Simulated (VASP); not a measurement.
Runs of VASP 6.6.1 on Te2Pd. Symmetry: P-3m1, No. 164, trigonal system. Conventional cell: a = 4.028 Å, b = 4.028 Å, c = 5.118 Å, α = 90.00°, β = 90.00°, γ = 120.00°. Around Pd (site symmetry -3m) lie 6 Te at 2.65 Å. Te (site symmetry 3m) has 3 Pd at 2.65 Å as nearest neighbours. 

| level | spin | U | k mesh | further INCAR settings | gap on the mesh (eV) | pressure (GPa) | moment (μB) | largest force (eV/Å) |
| --- | --- | --- | --- | --- | --- | --- | --- | --- |
| PBEsol+U | non-collinear, ferromagnetic start, SOC | Pd d U = 2.5 eV | 7 × 7 × 4 | ALGO = Normal; EDIFF = 1e-06; ISYM = 0 | - | 1.8 | 0.00 | 0.67 |
| PBEsol+U | collinear, ferromagnetic start | Pd d U = 2.5 eV | 10 × 10 × 6 | ALGO = Normal; EDIFF = 1e-06 | none | 1.6 | 0.00 | 0.63 |
| PBEsol | collinear, ferromagnetic start | - | 7 × 7 × 4 | ALGO = Normal; EDIFF = 1e-06 | none | (a) | 0.00 | 0.79 |
| PBEsol+U | collinear, ferromagnetic start | Pd d U = 4.5 eV | 7 × 7 × 4 | ALGO = Normal; EDIFF = 1e-06 | none | (b) | 0.00 | 0.53 |

Alike in all rows: task single point; potentials or basis VASP PAW PBE potentials, release 64 (Pd, Te); cell as given; cutoff (eV) 450; smearing gaussian 0.05 eV.

Problem. Fill in the values left out.

Solution. (a) 3.0; (b) 0.1.

Caveats: the PAW data sets were made with another functional, which shifts forces and pressure a little; the U is typed as a test and isn't derived for this compound (some runs).

A k mesh can miss the band edges, and rows without SOC leave out spin-orbit coupling on Pd, Te.

A gap of «none» marks a metal or a gap under the smearing width.

Wall times with 6 atoms in the input: PBEsol single point, 6.1 min; PBEsol+U single point (2 runs), 6.6 to 23 min each; PBEsol+U single point with spin-orbit coupling, 61 min. They ran on one MPI rank of Intel Xeon Platinum 8488C (Sapphire Rapids). Launch command of the longest: `mpirun -np 1 vasp_ncl > vasp.out`. The times give a sense of scale, and aren't a controlled comparison. The hosts were shared, so the times are rough.
